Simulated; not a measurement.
## ZnO: predicting SCF behaviour

The cell (4 atoms) is ZnO as a measured crystal structure (space group P6_3mc). Source: COD entry 1011259, which need not be the ambient phase.

```xyz
4
Lattice="3.3510 0.0000 0.0000 -1.6755 2.9021 0.0000 0.0000 0.0000 5.2260" Properties=species:S:1:pos:R:3 pbc="T T T"
Zn    0.0000    1.9347    0.0000
Zn    1.6755    0.9674    2.6130
O     0.0000    1.9347    1.9598
O     1.6755    0.9674    4.5728
```

Numbers behind element symbols give the atom's place in this list.

Computed with DFT, PBE, PAW, plane waves, scalar-relativistic in a development build ahead of 0.2.0.

```yaml
Plane-wave_cutoff: 420 eV
k-point_mesh: 8×8×5 (Γ-centred)
Occupations: Fermi–Dirac smearing, 0.1 eV
Valence_electrons: 36
Spin: off
```

The starting density is a sum of atomic densities corrected by a trained network, so it is already close to self-consistency.

Gaps of semilocal functionals run low against measured ones.

Default run: converged in 6 iterations, with a gap of 0.73 eV on the k-mesh. The search for lower states is off, and runs that name a mixer don't switch to direct minimisation.

Question: Change to Broyden, β 0.9, history 8, no preconditioner (limit 100 iterations). Does it converge, and to what?

Answer: Converged in 6 iterations: the same free energy.

Question: Change to direct minimisation with cold smearing. Does it converge, and to what?

Answer: Converged in 7 iterations: free energy unchanged, zero-width estimate unchanged.

Question: Outcome with iteration limit 5?

Answer: Not converged after 5 iterations. The run is cut off after 5 iterations, too early to settle (residual 1.5e-04 eV at the start, 1.2e-07 eV at the end).

Question: Change to unknown mixer pulay2. Does it converge, and to what?

Answer: Input refused. YAML parse error: error: line 21 column 24: unknown variant `pulay2`, expected one of auto, anderson, broyden, msr1 [...]

Run times: 4 of the runs behind this (inputs of 4 atoms; 1 unconverged or failed) lasted 1.3 to 4.4 s of wall time each, on 2 threads of Arm Neoverse V2. Launch command: `dft run input.yaml --threads 2 --pin off --max-ram 5120MiB --backend cpu --events-out ev --progress --plain --runs-dir out`. The hosts were shared with other jobs, which can slow a run.
